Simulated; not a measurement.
Wanted: the native input for a run.

| Quantity | Value |
| --- | --- |
| Task | single point |
| Functional | PBEsol |
| Potentials or basis | built-in PAW |
| Cutoff | 420 eV (not typed: the program's choice for these potentials) |
| k mesh | 7 × 7 × 7 |
| Occupations | fermi-dirac, width 0.05 eV |
| Spin | non-collinear spin, random start |
| Starting moments | [[-0.587, 4.14, 3.417], [-1.029, 1.546, 0.4], [0.365, 0.536, 0.044], [-0.0, 0.0, 0.0], [-0.0, -0.0, -0.0]] μB |

Crystal: EuCo2P2.

```
Eu Co P
1.0
    -1.89076    1.89076    5.43496
     1.89076   -1.89076    5.43496
     1.89076    1.89076   -5.43496
Eu Co P
1 2 2
Direct
  0.00000 0.00000 0.00000
  0.25000 0.75000 0.50000
  0.75000 0.25000 0.50000
  0.35210 0.35210 0.00000
  0.64790 0.64790 0.00000
```

The cell is a database's computed one.

One way to write it, as run:

input.yaml

```yaml
crystal:
  lattice:
    - [-1.8907567861, 1.8907567861, 5.4349555715]
    - [1.8907567861, -1.8907567861, 5.4349555715]
    - [1.8907567861, 1.8907567861, -5.4349555715]
  atoms:
    - { symbol: Eu, position: [0.0, 0.0, 0.0], spin: 5.4, spin_axis: [-0.587, 4.14, 3.417] }
    - { symbol: Co, position: [0.25, 0.75, 0.5], spin: 1.9, spin_axis: [-1.029, 1.546, 0.4] }
    - { symbol: Co, position: [0.75, 0.25, 0.5], spin: 0.65, spin_axis: [0.365, 0.536, 0.044] }
    - { symbol: P, position: [0.35210118, 0.35210118, 0.0] }
    - { symbol: P, position: [0.64789882, 0.64789882, 0.0] }
hamiltonian:
  xc: pbesol
  pseudopotentials: { kind: paw }
magnetization:
  noncollinear: true
  spin_orbit: false
kpoints:
  mp_grid: { grid: [7, 7, 7] }
scf:
  occupations: { method: fermi_dirac, width: 0.05 }
output:
  forces: true
  stress: true
  eigenvalues: true
```

Potentials or basis: built-in PAW.

Run with:

```bash
$ dft run input.yaml --threads 2 --pin off --max-ram 5632MiB --backend cpu --events-out ev --progress --plain --runs-dir out
```

It gave:

```json
{"Pressure": "-4.4 GPa", "Largest force": "0.428 eV/Å", "Band gap on the k mesh": "none (metal or under the smearing width)", "Net moment": "7.79 μB per cell", "Absolute moment": "7.93 μB per cell"}
```

Caveat: spin-orbit coupling is left out, which moves the levels of the heavy elements; without U or exact exchange the f levels are misplaced, which can close gaps and shift moments and volumes; the PAW data sets come from PBE, with cores solved anew for the run's functional, which leaves a small shift of forces and pressure.

Wall time 5 min on 2 threads of Intel(R) Xeon(R) Platinum 8375C CPU @ 2.90GHz (Ice Lake), on a shared host, peak memory 0.9 GiB.
